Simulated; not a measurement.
# ZnSe (Stilleite) (P1): convergence with xc grid

Aim: find how far xc grid must go before the results for ZnSe (Stilleite) settle, at PBEsol. This setting moves, with any that are tied to it; all else stays.

Program: an electronic-structure code. These are calculated values, not measurements. Logs are shortened: lines on timing, memory, paths and dates and some standing lists are left out, and cuts for length are marked.

**1. The cell of the first run**

The typed cell holds 2 atoms: a = 4.008 Å, b = 4.008 Å, c = 4.008 Å, α = 60.00°, β = 60.00°, γ = 60.00°.

The cell isn't the ideal one: atoms moved at random, drawn with an rms of 0.05 Å.

**2. With xc grid 1**

Contents of input.yaml:

```yaml
crystal:
  lattice:
    - [0.0, 2.8338, 2.8338]
    - [2.8338, 0.0, 2.8338]
    - [2.8338, 2.8338, 0.0]
  atoms:
    - { symbol: Se, position: [0.749229, 0.752418, 0.748792] }
    - { symbol: Zn, position: [-0.009201, -0.008646, 0.007868] }
hamiltonian:
  xc: pbesol
  pseudopotentials: { kind: paw }
kpoints:
  mp_grid: { grid: [6, 6, 6] }
scf:
  occupations: { method: gaussian, width: 0.1 }
output:
  forces: true
  stress: true
  eigenvalues: true
basis:
  xc_grid: 1
```

Potentials or basis: built-in PAW.

Run with:

```console
$ dft run input.yaml --threads 2 --pin off --max-ram 5632MiB --backend cpu --events-out ev --progress --plain --runs-dir out
```

What it wrote:

```text
Warning: RAYON_NUM_THREADS=2 ignored (pool sized by the plan → 2); use --threads N
Engine: dft, x86_64-unknown-linux-gnu
Pseudopotentials: kind: paw
Pseudopotential: Se, paw, valence charge 16, recommended cutoff 420 eV (normal), Se.paw
Pseudopotential: Zn, paw, valence charge 12, recommended cutoff 420 eV (normal), Zn.paw
Functional definition: PBEsol
  exchange = pbesol_x
  correlation = pbesol_c
Crystal: 2 atoms, lattice volume = 45.513 Å³
Basis set: ecut = 420 eV, 893 PW (Γ)
Bands: 18, of which v1, the nominal top of the filled ones, is band 14 counted from 1 (13 counted from 0)
Symmetry: 1 space group operations
Space group: P1 (ITA 1), of the structure as read, at distance tolerance 3.6e-5 Å
k-points: 112 of 216 (time reversal used)
Non-local potential: Se, projectors of the file, l = 0: 2, l = 1: 2, l = 2: 3, l = 3: 1
Non-local potential: Zn, projectors of the file, l = 0: 2, l = 1: 2, l = 2: 3, l = 3: 1
PAW form: soft (Blöchl's): semilocal exchange-correlation on the pseudo side does not see the compensation charge
PAW frozen core: Se, regenerated for the run's functional, and the local potential with it (the file was generated under x = pbe(κ = 0.804, μ = 0.2195149727645171), c = pbe(β = 0.06672455060314922))
PAW frozen core: Zn, regenerated for the run's functional, and the local potential with it (the file was generated under x = pbe(κ = 0.804, μ = 0.2195149727645171), c = pbe(β = 0.06672455060314922))
PAW one-centre angular grid: Se, 590 points (default); XC on 64 Gauss nodes
PAW one-centre angular grid: Zn, 590 points (default); XC on 64 Gauss nodes
Initial density: superposition of atomic densities (neutral atoms: chi_scale 0, normalization atom), corrected by the library's trained network
Initial wavefunctions: pseudopotential atomic-orbital guess
Functional: x = pbesol(κ = 0.804, μ = 0.12345679012345678), c = pbesol(β = 0.046)
SCF iter   1: F=—  HF=-8706.439835 eV  |F-HF|=—  |Δ(HF+E_count)|=         —  Δρ=3.71e-3  dr2=6.12e-3  ethr=1.77e-3  ⟨swp⟩=5.3  Hψ=10144  notcnv=0
preconditioner: auto → none  [insulator: Δε(μ)=1.081 eV  Ē_g=11.815 eV  σ=0.100 eV  W_gap=1.00  n_scr=14 (ndim 8)  ℏωp=23.4 eV  f_vac=0.121  D(μ)=0.00/eV (n_scr^D=0)  ε∞_Penn≈4.9]
SCF iter   2: F=—  HF=-8706.437662 eV  |F-HF|=—  |Δ(HF+E_count)|=   2.17e-3  Δρ=9.60e-4  dr2=2.53e-4  ethr=2.19e-5  ⟨swp⟩=2.0  Hψ=3872  notcnv=0
SCF iter   3: F=—  HF=-8706.437619 eV  |F-HF|=—  |Δ(HF+E_count)|=   4.35e-5  Δρ=7.60e-4  dr2=1.51e-4  ethr=9.02e-7  ⟨swp⟩=2.0  Hψ=2912  notcnv=0
SCF iter   4: F=—  HF=-8706.437601 eV  |F-HF|=—  |Δ(HF+E_count)|=   1.72e-5  Δρ=2.60e-4  dr2=2.00e-5  ethr=5.41e-7  ⟨swp⟩=2.0  Hψ=2674  notcnv=0
SCF iter   5: F=—  HF=-8706.437608 eV  |F-HF|=—  |Δ(HF+E_count)|=   6.22e-6  Δρ=6.36e-5  dr2=1.19e-6  ethr=7.13e-8  ⟨swp⟩=2.1  Hψ=2377  notcnv=0
SCF iter   6: F=-8706.437608 eV  HF=-8706.437608 eV  |F-HF|=2.34e-8  |Δ(HF+E_count)|=   7.42e-7  Δρ=8.70e-6  dr2=2.35e-8  ethr=3.57e-10  ⟨swp⟩=3.1  Hψ=8018  notcnv=0
SCF 1 converged in 6 iterations: F = -8706.437608 eV  dr2 = 2.35e-8
SCF converged after 6 iterations
Free energy (F): -8706.437608 eV
Harris-Foulkes:  -8706.437608 eV  (|F-HF|=2.34e-8)
Internal energy: -8706.437608 eV  (E = F + TS)
E sigma→0 (E₀):  -8706.437608 eV
Fermi energy:    7.263741 eV
--- Per-component energies (eV) ---
  E_band       = -386.042415
  E_kinetic    = 250.023653
  E_local      = -4395.523636  (includes V_loc(G=0)·N_el)
  E_nonlocal   = 22.785041
  E_hartree    = 2032.901698
  E_xc         = -238.898675
  E_vxc        = -150.479736  (∫ρ·V_xc dr)
  E_paw        = -3658.979574  (= ΣΔE_a)
  E_vpaw       = -178.653753  (= ΣTr[D̂ρ^β])
  E_aug_tail   = -0.000900  (compensation charges beyond the density's cutoff)
  E_ewald      = -2720.551020
  E_core_change = 1.805805  (= ΣΔE_core)
  E_smearing   = -0.000000  (= −TS)
  E_closure    = -0.000000  (closes the sum)
  Σ components = -8706.437608   (vs F -8706.437608, Δ=0.00e0)
--- Forces (eV/Å), atoms counted from 1 ---
  atom   1  Se    -0.02866787     0.00379972    -0.29686223
  atom   2  Zn     0.02865611    -0.00380137     0.29700233
  max |Σ_I F_I| component: 1.40e-4 eV/Å
--- Stress (GPa, compression-positive) ---
       -1.002579       0.985554      -0.012244
        0.985554      -1.001868       0.094708
       -0.012244       0.094708      -1.076833
  P = ⅓ Tr σ = -1.0271 GPa (-10.271 kbar)
--- Band table (eV; the first three rows and the last of 112) ---
  k-point 0: bands = ["-40.2601", "-40.2588", "-40.2511", "-40.2506", "-40.2477", "-6.6392", "0.0548", "0.0858", "0.1176", "0.4571", "0.4581", "6.5811", "6.6539", "6.7092", "7.8183", "12.3581", "12.3915", "12.4451"]
  k-point 1: bands = ["-40.2601", "-40.2588", "-40.2511", "-40.2506", "-40.2477", "-6.4615", "0.0714", "0.1144", "0.1433", "0.4548", "0.4551", "4.6688", "6.3538", "6.4569", "9.1281", "12.4415", "12.7449", "12.8764"]
  k-point 2: bands = ["-40.2600", "-40.2587", "-40.2511", "-40.2504", "-40.2477", "-6.0616", "0.1551", "0.1839", "0.2364", "0.4596", "0.4646", "2.5038", "5.8923", "6.0332", "9.2812", "12.9723", "13.2184", "14.1047"]
  k-point 111: bands = ["-40.2600", "-40.2586", "-40.2510", "-40.2505", "-40.2477", "-5.8308", "0.1854", "0.1994", "0.4694", "0.4775", "0.6073", "1.2958", "5.6938", "5.8417", "9.1553", "12.8759", "13.1311", "15.0771"]
```

Run time: 8.7 s. Hardware: 2 threads of Intel Xeon at 2.50GHz (Skylake/Cascade Lake), shared host; peak memory 0.41 GiB.

What came out:

```yaml
Free_energy: -8706.4376 eV
Pressure: -1.0 GPa
Largest_force: 0.298 eV/Å
Band_gap_on_the_k_mesh: 1.11 eV, direct
```

**3. With xc grid 2**

Edit input.yaml of step 2 so:

```diff
@@ -20,2 +20,2 @@
 basis:
-  xc_grid: 1
+  xc_grid: 2
```

Potentials or basis: built-in PAW.

Run with:

```console
$ dft run input.yaml --threads 2 --pin off --max-ram 5632MiB --backend cpu --events-out ev --progress --plain --runs-dir out
```

Wall time 7.9 s (2 threads of Intel Xeon at 2.50GHz (Skylake/Cascade Lake), shared host); peak memory 0.42 GiB.

What came out:

| Quantity | Value |
| --- | --- |
| Free energy | -8706.4376 eV |
| Pressure | -1.0 GPa |
| Largest force | 0.298 eV/Å |
| Band gap on the k mesh | 1.11 eV, direct |

**4. With xc grid 3**

Edit input.yaml of step 3 so:

```diff
@@ -20,2 +20,2 @@
 basis:
-  xc_grid: 2
+  xc_grid: 3
```

Run with:

```console
$ dft run input.yaml --threads 2 --pin off --max-ram 5632MiB --backend cpu --events-out ev --progress --plain --runs-dir out
```

It took 8 s on 2 threads of Intel Xeon at 2.50GHz (Skylake/Cascade Lake), shared host; peak memory 0.43 GiB.

The run converged. Its results:

```
Free energy            : -8706.4376 eV
Pressure               : -1.0 GPa
Largest force          : 0.298 eV/Å
Band gap on the k mesh : 1.11 eV, direct
```

**5. With xc grid 4**

Edit input.yaml of step 4 so:

```diff
@@ -20,2 +20,2 @@
 basis:
-  xc_grid: 3
+  xc_grid: 4
```

Run with:

```console
$ dft run input.yaml --threads 2 --pin off --max-ram 5632MiB --backend cpu --events-out ev --progress --plain --runs-dir out
```

It took 8.1 s on 2 threads of Intel Xeon at 2.50GHz (Skylake/Cascade Lake), shared host; peak memory 0.47 GiB.

The run converged. Its results:

```
Free energy            : -8706.4376 eV
Pressure               : -1.0 GPa
Largest force          : 0.298 eV/Å
Band gap on the k mesh : 1.11 eV, direct
```

**6. With xc grid 5**

Edit input.yaml of step 5 so:

```diff
@@ -20,2 +20,2 @@
 basis:
-  xc_grid: 4
+  xc_grid: 5
```

Potentials or basis: built-in PAW.

Run with:

```console
$ dft run input.yaml --threads 2 --pin off --max-ram 5632MiB --backend cpu --events-out ev --progress --plain --runs-dir out
```

It took 10 s on 2 threads of Intel Xeon at 2.50GHz (Skylake/Cascade Lake), shared host; peak memory 0.52 GiB.

Results (log left out):

```
Free energy            : -8706.4376 eV
Pressure               : -1.0 GPa
Largest force          : 0.298 eV/Å
Band gap on the k mesh : 1.11 eV, direct
```

**7. Summary**

| xc grid | energy less the tightest run, at zero smearing (meV/atom) | SCF cycles | CPU time (s) | peak memory (GiB) |
| --- | --- | --- | --- | --- |
| 1 | -0.01 | 6 | 14 | 0.41 |
| 2 | 0.00 | 6 | 14 | 0.42 |
| 3 | 0.00 | 6 | 14 | 0.43 |
| 4 | 0.00 | 6 | 15 | 0.47 |
| 5 | 0.00 | 6 | 17 | 0.52 |

Against the tightest run, the energy stays within 1 meV/atom from 1 on. The tightest run that finished is the yardstick and may itself not be fully converged.

Caveats: the PAW data sets come from PBE, with cores solved anew for the run's functional, which leaves a small shift of forces and pressure.
